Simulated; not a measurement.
Crystal: Ti2CN.

```xyz
4
Lattice="1.5136 0.8739 4.9555 -1.5136 0.8739 4.9555 0.0000 -1.7478 4.9555" Properties=species:S:1:pos:R:3 pbc="T T T"
Ti    0.0000    0.0000    3.7280
Ti    0.0000    0.0000   11.1385
N     0.0000    0.0000    7.4333
C     0.0000    0.0000    0.0000
```

The cell comes from a database or a generator and needn't be the stable form of this composition.

Base run:

| Property | Result |
| --- | --- |
| Program | unnamed code |
| Functional | PBEsol |
| Potentials or basis | built-in PAW |
| Cutoff | 420 eV (not typed: the program's choice for these potentials) |
| k mesh | 10 × 10 × 10 |
| Occupations | fermi-dirac, width 0.05 eV |
| Spin | no spin polarisation |
| Hubbard terms | Ti d U = 6 eV |

Its results: band gap on the k mesh none (metal or under the smearing width); pressure 2.3 GPa; largest force 0.072 eV/Å.

Question: The run is repeated on the same cell with these changes: hubbard terms from Ti d U = 6 eV to Ti d U = 4 eV. What comes out?

Answer: Band gap on the k mesh none (metal or under the smearing width); pressure -1.0 GPa; largest force 0.013 eV/Å.

Caveats: U without spin polarisation on a metal has little footing; the PAW data sets come from PBE, with cores solved anew for the run's functional, which leaves a small shift of forces and pressure; the density of states is complete only up to the lowest level of the last band computed.

Timing: two timed runs behind this (inputs of 4 atoms) took 11 s of wall time each, on 2 threads of Arm Neoverse V2. Launch command: `dft run input.yaml --threads 2 --pin off --max-ram 5632MiB --backend cpu --events-out ev --progress --plain --runs-dir out`. The hosts were shared with other jobs. The program was a development build.
